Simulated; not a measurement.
# Structures of ScH2: which is lowest?

Plane-wave DFT with scalar-relativistic PAW potentials, cutoff 420 eV, Γ-centred meshes chosen by cell and gap, Gaussian smearing with energies taken to zero width. Every cell was relaxed (cell and atoms) in a run of its own, within the symmetry of its start. Functional: PBE.

Relaxed structures (starts from databases or built by putting these elements on another compound's sites):
A. P6_222, 9 atoms in the computed cell, a = 3.502 Å, c = 7.763 Å; sites (symmetry × multiplicity) Sc 222 × 3, H ..2 × 6; start: built
B. Fm-3m, 3 atoms in the computed cell, a = 4.776 Å; sites (symmetry × multiplicity) Sc m-3m × 4, H -43m × 8; start: database
C. P4/mmm, 3 atoms in the computed cell, a = 3.299 Å, c = 2.757 Å; sites (symmetry × multiplicity) Sc 4/mmm × 1, H mmm. × 2; start: built

Task: Rank them by energy. Could pressure change the order?

Result:
```csv
structure,group,E − E(lowest) (meV/atom),V (Å³/atom),gap on mesh (eV)
B,Fm-3m,0.0,9.08,0.00
A,P6_222,348,9.16,0.00
C,P4/mmm,383,10.01,0.00
```

B is lowest, 348 meV/atom under A. The lowest is also the densest of these, so pressure wouldn't bring one of the others in at first order. Other structures may lie lower than all of these, and vibrations aren't counted.

Timing: 3 timed runs behind this (PBE cell relaxation; inputs of 3 to 9 atoms) needed 2 s to 5.3 min of wall time each, on 1 to 4 threads of Arm Neoverse V2 or Intel Xeon 6975P-C (Granite Rapids). The hosts were shared, so the times are rough. The program was a development build.
